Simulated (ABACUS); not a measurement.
**NiO: equation of state with WC**

The system is NiO.

```
Ni O
1.0
     0.00000    2.08590    2.08590
     2.08590    0.00000    2.08590
     2.08590    2.08590    0.00000
Ni O
1 1
Cartesian
  0.0000 0.0000 0.0000
  2.0859 2.0859 2.0859
```

```json
{
  "Program": "ABACUS 3.10.1",
  "Task": "equation of state",
  "Functional": "WC",
  "Potentials or basis": "GBRV ultrasoft 1.5 PBEsol",
  "Cutoff": "544 eV",
  "Density cutoff": "4354 eV",
  "Basis": "plane waves",
  "k mesh": "9 × 9 × 9",
  "Occupations": "fermi-dirac, width 0.05 eV",
  "Spin": "collinear spin, ferromagnetic start",
  "Starting moments": "[1.0, 0.0] μB",
  "Radial cutoff of the potentials (pseudo_rcut)": "10 bohr",
  "SCF threshold on the density": "1e-08",
  "Max SCF steps": "100",
  "Eigensolver": "dav",
  "Mixing": "broyden",
  "Mixing share": "0.4",
  "Symmetry key": "1"
}
```

| Quantity | Value |
| --- | --- |
| Equilibrium volume | 7.81 Å³/atom (rough: see the caveat) |
| Bulk modulus | 340 GPa (rough) |

Energy against volume, from the lowest point:
| volume (Å³/atom) | energy (meV/atom) |
| --- | --- |
| 8.531 | 0.00 |
| 8.894 | 63.16 |
| 9.257 | 141.32 |
| 9.620 | 230.44 |

All runs of the series together: 37 s on 4 threads of Intel(R) Xeon(R) 6975P-C (Granite Rapids), on a shared host.

Caveat: the minimum lies near or beyond the end of the volumes run; the potentials were made for another functional, which shifts forces and pressure.
